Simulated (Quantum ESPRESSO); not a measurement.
EuZn2P2 in Quantum ESPRESSO: convergence with smearing width

Input of the first run (smearing width 0.5 eV); the others differ in this setting and in those tied to it:

The input pw.in:

```
&CONTROL
  calculation = 'scf'
  prefix = 'pwscf'
  outdir = './tmp'
  pseudo_dir = './pseudo'
  tprnfor = .true.
  tstress = .true.
  disk_io = 'nowf'
/
&SYSTEM
  ibrav = 0
  nat = 5
  ntyp = 3
  ecutwfc = 55
  ecutrho = 440
  nbnd = 48
  occupations = 'smearing'
  smearing = 'fd'
  degauss = 0.03674932
  nspin = 2
  starting_magnetization(1) = 0.4118
  starting_magnetization(2) = 0
  starting_magnetization(3) = 0
/
&ELECTRONS
  conv_thr = 1d-09
  electron_maxstep = 120
  mixing_beta = 0.3
/
ATOMIC_SPECIES
Eu   151.9640 Eu.paw.z_17.atompaw.wentzcovitch.v1.2.upf
Zn    65.3800 Zn_pbe_v1.uspp.F.UPF
P     30.9738 P.pbe-n-rrkjus_psl.1.0.0.UPF
CELL_PARAMETERS angstrom
   4.0641881185    0.0000000000    0.0000000000
  -2.0320940593    3.5196901564    0.0000000000
   0.0000000000    0.0000000000    6.9107270400
ATOMIC_POSITIONS crystal
Eu     0.0000000000    0.0000000000    0.0000000000
Zn     0.3333333333    0.6666666667    0.6340585700
Zn     0.6666666667    0.3333333333    0.3659414300
P      0.3333333333    0.6666666667    0.2702338200
P      0.6666666667    0.3333333333    0.7297661800
K_POINTS automatic
4 4 2 0 0 0
```

Potentials or basis: SSSP 1.3 efficiency PBE.

Launch:

```console
$ OMP_NUM_THREADS=1 pw.x -in pw.in > pw.out
```

The cell is a database's computed one.

Hardware: 1 thread of Arm Neoverse V2, with other jobs on the host.

Question: The values tried are 0.5 eV, 0.3 eV, 0.2 eV, 0.136 eV, 0.1 eV, 0.05 eV, 0.025 eV, 0.01 eV, loosest first. From which on does the absolute moment stay within 0.02 μB of the tightest run that finished?

Answer: From 0.05 eV on.

```
smearing width  energy less the tightest run, at zero smearing (meV/atom)  pressure (GPa)  largest force (eV/Å)  absolute moment (μB)  SCF cycles  CPU time (s)  peak memory (GiB)
        0.5 eV                                                       1.24            0.40                 0.203                  6.76          18           230                1.1
        0.3 eV                                                      -6.17            0.27                 0.210                  6.92          15           190                1.1
        0.2 eV                                                      -2.81            0.33                 0.219                  6.99          16           210                1.1
      0.136 eV                                                      -0.93            0.36                 0.231                  7.06          16           200                1.1
        0.1 eV                                                      -0.43            0.31                 0.241                  7.10          16           200                1.1
       0.05 eV                                                      -0.20            0.24                 0.264                  7.16          20           240                1.1
      0.025 eV                                                      -0.09            0.23                 0.277                  7.16          19           230                1.1
       0.01 eV                                                       0.00            0.19                 0.285                  7.17          18           220                1.1
```

Against the tightest run, the energy stays within 1 meV/atom from 0.136 eV on; the pressure stays within 0.1 GPa from 0.05 eV on. Not settled before the last step: the largest force (to 0.005 eV/Å). Narrower smearing needs a denser k mesh, so at a fixed mesh the narrowest width isn't the most accurate. The tightest run that finished is the yardstick and may itself not be fully converged.

Caveat, for the tightest run too: the k mesh is coarse (spacing up to 0.45 Å⁻¹), so the values aren't converged; a cell with one magnetic atom can't hold antiferromagnetic order, which such compounds often take. The state reached can hang on the start; a lower one may exist.

The version of Quantum ESPRESSO was 7.5.
